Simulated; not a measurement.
# SrH2O2: ¹⁷O NMR of the central transition

Cell: a computed structure from the Materials Project (it need not be an observed phase), atoms as given.

Space group Pmc2_1 (No. 26); a = 3.9969, b = 6.0779, c = 10.0721 Å.

| site | Wyckoff | site symmetry | x | y | z |
| --- | --- | --- | --- | --- | --- |
| Sr1 | 2b | m.. | 0.5000 | 0.3465 | 0.3412 |
| Sr3 | 2a | m.. | 0.0000 | 0.1602 | 0.6605 |
| H5 | 2b | m.. | 0.5000 | 0.4261 | 0.0910 |
| H7 | 2a | m.. | 0.0000 | 0.0644 | 0.9081 |
| H9 | 2b | m.. | 0.5000 | 0.0889 | 0.0387 |
| H11 | 2a | m.. | 0.0000 | 0.3739 | 0.9666 |
| O13 | 2b | m.. | 0.5000 | 0.5862 | 0.1046 |
| O15 | 2a | m.. | 0.0000 | 0.9029 | 0.9007 |
| O17 | 2b | m.. | 0.5000 | 0.1051 | 0.1354 |
| O19 | 2a | m.. | 0.0000 | 0.3833 | 0.8694 |

One atom of each set is listed.

Level of theory: DFT, r2SCAN, plane waves and PAW, scalar-relativistic, 500 eV cutoff, Γ-centred 6×4×3 k-points, Fermi–Dirac smearing 0.02 eV.

¹⁷O has I = 5/2 and Q = -25.58 mb (Pyykkö 2018); at 21.1 T its Larmor frequency is ν₀ = 121.8 MHz. Only the quadrupole interaction is simulated: positions count from each site's isotropic chemical shift, and J coupling is left out, as are shift anisotropy and dipolar coupling, which fast spinning averages.

**Question.** What does the ¹⁷O spectrum (fast magic-angle spinning) show for each site?

**Answer.** 

| site | first shell | C_Q (MHz) | η | P_Q (MHz) | δ_QIS (ppm) | breadth (kHz) |
| --- | --- | --- | --- | --- | --- | --- |
| O13 | 1 H at 0.98 Å; also 4 Sr at 2.59–2.79 Å | -7.49 | 0.04 | 7.49 | -22.7 | 5.98 |
| O15 | 1 H at 0.98 Å; also 4 Sr at 2.58–2.88 Å | -7.49 | 0.01 | 7.49 | -22.7 | 5.96 |
| O17 | 1 H at 0.98 Å; also 1 H at 2.00 Å, 3 Sr at 2.54–2.58 Å | -8.73 | 0.05 | 8.73 | -30.8 | 8.17 |
| O19 | 1 H at 0.98 Å; also 1 H at 1.98 Å, 3 Sr at 2.50–2.60 Å | -8.70 | 0.04 | 8.70 | -30.6 | 8.09 |

δ_QIS = −(ν_Q²/30ν₀²)[I(I+1) − 3/4](1 + η²/3) × 10⁶ ppm with ν_Q = 3|C_Q|/[2I(2I−1)]; it falls as 1/B₀² in ppm, and the breadth as 1/B₀ in kHz.

At O13, O15, O17 and O19 V_zz points along its bond to H (within 2°) in each case.

The largest force is 0.8 eV/Å, so the atoms aren't at the calculated equilibrium and relaxing them would move these values.

Hardware: 1 thread of Intel Xeon Platinum 8488C (Sapphire Rapids) (x86_64; 2 cores open to the job, memory cap 2.5 GiB, no GPU), a shared host with a load of 0.4 a core. Wall time 57 s, CPU time 57 s, peak memory 0.99 GiB.
